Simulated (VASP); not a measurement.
## RbYS2 under changes of volume

One of the cells (27.485 Å³/atom); the others are scaled copies at fixed shape and fractional positions:

```xyz
4
Lattice="2.0356 1.1752 7.6593 -2.0356 1.1752 7.6593 0.0000 -2.3505 7.6593" Properties=species:S:1:pos:R:3 pbc="T T T"
Y     0.0000    0.0000   11.4889
Rb    0.0000    0.0000    0.0000
S     0.0000    0.0000   17.6723
S     0.0000    0.0000    5.3056
```

```yaml
Program: VASP 6.6.1
Functional: PBE
Potentials_or_basis: VASP PAW PBE potentials, release 64 (Y_sv, Rb_sv, S)
Cutoff: 520 eV
k_mesh: 8 × 8 × 8
Occupations: fermi-dirac, width 0.05 eV
Spin: no spin polarisation
```

```tsv
volume (Å³/atom)	energy over the lowest point (meV/atom)	pressure (GPa)	gap on the mesh (eV)	largest force (eV/Å)
25.330	35.42	5.3	2.21	0.411
25.869	19.96	3.8	2.24	0.290
26.407	?	?	?	?
27.485	0.00	0.2	2.33	0.029
28.024	0.77	-0.7	2.35	0.122
28.563	4.66	-1.6	2.37	0.209
```

Q: What does the run at 26.407 Å³/atom give?

A: Energy over the lowest point 9.20 meV/atom; pressure 2.5 GPa; gap on the mesh 2.27 eV; largest force 0.176 eV/Å.

Worked out: A Birch-Murnaghan fit of order 3 (a polynomial in V^(-2/3)) to the other rows has its minimum at 27.63 Å³/atom with B0 = V·E''(V) = 51 GPa and B' = 4.2 at fixed shape and positions, which overstates the stiffness. It gives 9.22 meV/atom at 26.407 Å³/atom, against the run's 9.20, and -dE/dV = 2.5 GPa, against 2.5. A straight line through the other rows of the gap, of slope 1.36 eV per unit of ln V, gives 2.27 eV, against the run's 2.27.

Energies are extrapolated to zero smearing.

A mesh can miss the band edges. Spin-orbit coupling on Rb, Y is left out.

Run times: 6 timed runs behind this (PBE equation of state; inputs of 4 atoms) took 6 to 7.7 min of wall time each (median 7.3 min), on one MPI rank of AMD EPYC 9R45 (Zen 5). Launch command: `mpirun -np 1 vasp_std > vasp.out`. The hosts were shared with other jobs.
